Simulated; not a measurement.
## BiO: the effect of functional

BiO:

```
CELL_PARAMETERS angstrom
1.95907 1.13107 3.05859
-1.95907 1.13107 3.05859
0.00000 -2.26214 3.05859
ATOMIC_POSITIONS crystal
Bi 0.00727 0.00727 0.00727
O 0.26773 0.26773 0.26773
```

The cell comes from a database or a generator and needn't be the stable form of this composition.

The cell isn't the ideal one: volume scaled by 0.94.

Alike in all runs:

* Program: an electronic-structure code
* Task: single point
* Potentials or basis: all-electron LAPW, scalar-relativistic
* Cutoff: 309 eV (chosen from the basis error)
* Basis error allowed: 0.001 eV/atom
* k mesh: 8 × 8 × 8
* Occupations: fermi-dirac, width 0.05 eV
* Spin: no spin polarisation

| functional | pressure (GPa) | largest force (eV/Å) |
| --- | --- | --- |
| LDA | ? | ? |
| PBEsol | 2.4 | 0.01 |
| r2SCAN | 3.6 | 0.05 |

What does the run with functional LDA give?

Pressure 0.0 GPa; largest force 0.02 eV/Å.

Caveats: an odd number of electrons without spin polarisation forces a metal; a magnetic or distorted state may lie lower.

Wall-clock times with 2 atoms in the input: LDA single point, 72 s; PBEsol single point, 80 s; r2SCAN single point, 91 s. They ran on one thread of Arm Neoverse N1. This isn't a like-for-like benchmark. The hosts were shared with other jobs. The program was a development build.
